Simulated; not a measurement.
**Stiffness of compounds in space group I4_1/amd**

Computed with DFT, r2SCAN, all-electron LAPW, scalar-relativistic.

All compounds have space group I4_1/amd with 2 atoms in the primitive cell. V0, B0 and B0′ come from third-order Birch–Murnaghan fits to pressures at five volumes, with shape and internal coordinates held; prototypes and MP cells needn't be known phases. No run is spin-polarised.

No spin–orbit coupling, which matters for the heavy atoms here.

Rb: Rb 4b (0.500 0.000 0.250); shape as in a = 4.76 Å, b = 4.76 Å, c = 16.98 Å, α = 90.00°, β = 90.00°, γ = 90.00°; MP-relaxed cell mp-639736; 12×12×12 mesh, smearing 0.03 eV; no spin
Ge: Ge 4b (0.000 0.500 0.750); shape as in a = 5.15 Å, b = 5.15 Å, c = 2.79 Å, α = 90.00°, β = 90.00°, γ = 90.00°; MP-relaxed cell mp-78; 16×16×16 mesh, smearing 0.05 eV; no spin
Sr: Sr 4a (0.000 0.500 0.250); shape as in a = 7.41 Å, b = 7.41 Å, c = 4.04 Å, α = 90.00°, β = 90.00°, γ = 90.00°; MP-relaxed cell mp-10617; 12×12×12 mesh, smearing 0.05 eV; no spin
Sn: Sn 4a (0.000 0.500 0.250); shape as in a = 5.88 Å, b = 5.88 Å, c = 3.20 Å, α = 90.00°, β = 90.00°, γ = 90.00°; MP-relaxed cell mp-84; 12×12×12 mesh, smearing 0.05 eV; no spin
Si: Si 4b (0.000 0.500 0.750); shape as in a = 4.74 Å, b = 4.74 Å, c = 2.66 Å, α = 90.00°, β = 90.00°, γ = 90.00°; MP-relaxed cell mp-92; 16×16×16 mesh, smearing 0.08 eV; no spin

Question: Order the compounds by bulk modulus, lowest first.
A. Si
B. Rb
C. Sr
D. Ge
E. Sn

Answer: B (2 GPa), C (8 GPa), E (54 GPa), D (78 GPa), A (111 GPa).

Cost: 25 timed runs behind this (inputs of 2 atoms) took 19 to 88 s of wall time each (median 68 s), on one thread of Intel Xeon Platinum 8259CL (Skylake/Cascade Lake), where recorded. Launch command of the longest: `dft run input.yaml --threads 1 --pin off --max-ram 2048MiB --backend cpu --events-out ev --progress --plain --runs-dir out`. Some hosts were shared with other jobs. The program was a development build.
